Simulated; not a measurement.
How much do the gradients of Na2MoO4 depend on the method?

Cell: a computed structure from the Materials Project (it need not be an observed phase), taken as it stands.

Space group Fd-3m:1 (No. 227); a = 9.0313 Å.

```
site  Wyckoff  site symmetry       x       y       z
  Na      16d           .-3m  0.1250  0.1250  0.6250
  Mo       8a           -43m  0.5000  0.5000  0.0000
   O      32e            .3m  0.8633  0.8633  0.3633
```

One atom of each set is listed; the run and its k-mesh use a cell of 14 atoms with edges of 6.39, 6.39, 6.39 Å.

First run. All values are calculated (DFT, PBE, plane waves and PAW, scalar-relativistic, 420 eV cutoff, Γ-centred 5×5×5 k-points, Fermi–Dirac smearing 0.02 eV), not measured.

| site | V_zz (10²¹ V/m²) | η |
| --- | --- | --- |
| Na | 1.00 | 0.00 |
| O | 2.31 | 0.00 |

Second run. The same atoms and settings, except that the functional is r2SCAN and the cutoff is 500 eV.

**Question.** What does the second run give?

**Answer.** 

| site | V_zz | η | change of V_zz |
| --- | --- | --- | --- |
| Na | 1.00 | 0.00 | 0.00 |
| O | 2.53 | 0.00 | +0.22 |

The largest change of V_zz is on O, from 2.31 to 2.53. In per cent, |V_zz| changes by 0 on Na, +10 on O (all sites that start above 0.5). Sites without a gradient aren't listed.

Without spin–orbit coupling (the program notes it for Mo) the gradients can shift by some per cent, and by up to a factor of two, as the program warns.
For the first run: At this cell the principal stresses reach 5 GPa in size with PBE, which can matter for small gradients. The largest force is 0.3 eV/Å, so the atoms aren't at the calculated equilibrium and relaxing them would move these values.

Timing: of two timed runs behind this (inputs of 14 atoms), the shorter took 5.8 s of wall time and the longer 12 s, on one thread of Intel Xeon 6975P-C (Granite Rapids). Launch command: `dft run input.yaml --threads 1 --pin off --max-ram 2560MiB --backend cpu --events-out ev --progress --plain --runs-dir out`. The hosts were shared, and the program was a development build.
